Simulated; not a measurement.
Crystal: Ti2Cd.

```
Cd Ti
1.0
    -1.43250    1.43250    6.71000
     1.43250   -1.43250    6.71000
     1.43250    1.43250   -6.71000
Cd Ti
1 2
Direct
  0.00000 0.00000 0.00000
  0.67600 0.67600 0.00000
  0.32400 0.32400 0.00000
```

| Property | Result |
| --- | --- |
| Program | unnamed code |
| Task | relaxation of cell and atoms |
| Functional | r2SCAN |
| Potentials or basis | built-in PAW |
| Cutoff | 500 eV (not typed: the program's choice for these potentials) |
| k mesh | 13 × 13 × 13 |
| Occupations | fermi-dirac, width 0.05 eV |
| Spin | no spin polarisation |

At the start: volume 18.36 Å³/atom.

**Question.** Where does the relaxation end?

**Answer.** It ends after 5 steps and the volume is 18.17 Å³/atom (-1.0 %); space group I4/mmm (No. 139, to 0.05 Å).

The path:
```
step  energy change (eV)  largest force (eV/Å)  volume (Å³)
   1              0.0000                0.1960        55.08
   2             -0.0064                0.0262        54.60
   3             -0.0069                0.0224        54.58
   4             -0.0070                0.0027        54.52
   5             -0.0067                0.0026        54.52
```

Final structure:
```
Cd Ti
1.0
    -1.42159    1.42159    6.74404
     1.42159   -1.42159    6.74404
     1.42159    1.42159   -6.74404
Cd Ti
1 2
Direct
  0.00000 0.00000 0.00000
  0.67717 0.67717 0.00000
  0.32283 0.32283 0.00000
```

Caveat: the plane-wave basis is chosen anew once the cell has moved, so the energies of steps on either side of that aren't comparable; the PAW data sets come from PBE, with cores solved anew for the run's functional, which leaves a small shift of forces and pressure.

Run time: the r2SCAN cell relaxation behind this (3 atoms in its input) took 97 s on 2 threads of Arm Neoverse V2, with a peak memory of 0.71 GiB. The command was `dft run input.yaml --threads 2 --pin off --max-ram 5632MiB --backend cpu --events-out ev --progress --plain --runs-dir out`. The host was shared with other jobs. The program was a development build.
